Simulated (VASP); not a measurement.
The system is Si.

```
CELL_PARAMETERS angstrom
2.62054 0.00000 0.00000
-1.31027 2.26946 0.00000
0.00000 0.00000 2.46635
ATOMIC_POSITIONS crystal
Si 0.00000 0.00000 0.00000
```

This isn't the form of Si at room conditions, which is diamond.

```yaml
Program: VASP 6.6.1
Task: single point
Functional: PBEsol
Potentials_or_basis: VASP PAW PBE potentials, release 64 (Si)
Cutoff: 520 eV
k_mesh: 12 × 12 × 11
Occupations: fermi-dirac, width 0.05 eV
Spin: no spin polarisation
```

On this cell: pressure 0.7 GPa; band gap on the k mesh none (metal or under the smearing width).

The same run follows on a disturbed copy (cell strained at random at fixed volume):

```
Si
1.0
     2.60449    0.00517   -0.01146
    -1.29777    2.25828   -0.00872
    -0.01078   -0.01570    2.49115
Si
1
Direct
  0.98790 0.98721 0.98432
```

Q: What does the disturbed cell give?

A: The energy (extrapolated to zero smearing) moves by -0.9 meV/atom; pressure 0.6 GPa; band gap on the k mesh none (metal or under the smearing width).

Stress tensor (GPa, compression positive):
```
 1.18 -0.44  0.90
-0.44  0.67  1.32
 0.90  1.32 -0.16
```

Caveats: the PAW data sets were made with another functional, which shifts forces and pressure a little.

Timing: of two timed runs behind this (PBEsol single point), the shorter took 5.5 s of wall time and the longer 42 s, on one MPI rank of Intel Xeon Platinum 8488C (Sapphire Rapids). Launch command: `mpirun -np 1 vasp_std > vasp.out`. The hosts were shared with other jobs.
